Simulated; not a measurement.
## Cu on an Al site in AlN

All numbers below come from an electronic-structure code, DFT PBE, scalar-relativistic, plane waves, PAW. Run with 420 eV cutoff, 2×2×2 k-mesh, shifted by half a step, Gaussian smearing of 0.01 eV, collinear spin.

Host crystal, relaxed:

```yaml
crystal:
  lattice:
    - [0.00000, 2.20159, 2.20159]
    - [2.20159, 0.00000, 2.20159]
    - [2.20159, 2.20159, 0.00000]
  atoms:
    - { symbol: Al, position: [0.00000, 0.00000, 0.00000] }
    - { symbol: N, position: [0.75000, 0.75000, 0.75000] }
```

Supercell of 32 atoms, rows in host cell vectors: 1 1 -3; -3 1 1; 1 1 1. Atoms relax at the host's cell, keeping the symmetry that the supercell leaves at the site. The cell is small, so energies carry finite-size errors of tenths of an eV. The host's Kohn–Sham gap is 3.31 eV. Atoms are taken from and returned to the elements' standard states. Charged cells are corrected for image charges with the computed static dielectric tensor (mean 8.7) and aligned with the host's potential at far atoms (alignment terms reach 0.22 eV; the program doubts the alignment in some charges, where it is up to 0.22 eV). No band-filling term is added, and the Fermi level counts from the host's valence band top.

Defect: Cu on an Al site set at (0.000, 0.000, 0.000) of the host cell. Before relaxation its nearest neighbours are 4 N at 1.91 Å.

| charge | E_f at the valence band top (eV) | over the neutral state (eV) | moment (μB) | largest move (Å) | atoms near the site |
| --- | --- | --- | --- | --- | --- |
| +1 | 5.60 | -0.37 | 3.00 | 0.06 | 4 N at 1.97 Å |
| 0 | 5.97 | 0.00 | 2.00 | 0.09 | 4 N at 2.00 Å |
| -1 | 7.35 | 1.38 | 1.00 | 0.13 | 4 N at 2.03 Å |

Among the charges computed the stable one is +1 at the valence band top, changing to 0 at 0.37 eV, changing to -1 at 1.38 eV. In charge 0, -1 the cell has partly filled bands: a level of the defect may be part filled, the carrier may sit in the host's bands, or levels may cross between the k points, so transitions that involve it are doubtful.

Run times: 7 of the runs behind this needed 1.1 to 50 s of wall time each (median 5.4 s), on 1 to 4 threads of AMD EPYC 9R45 (Zen 5), where recorded. Of these: PBE single point, 1.1 s on 4 threads; PBE relaxation (3 runs), 37 to 50 s each on 4 threads. Launch command of the longest: `dft run input.yaml --threads 4 --pin off --max-ram 6144MiB --backend cpu --events-out ev --progress --plain --runs-dir out`. This isn't a like-for-like benchmark. Some machines were shared, and the program was a development build.
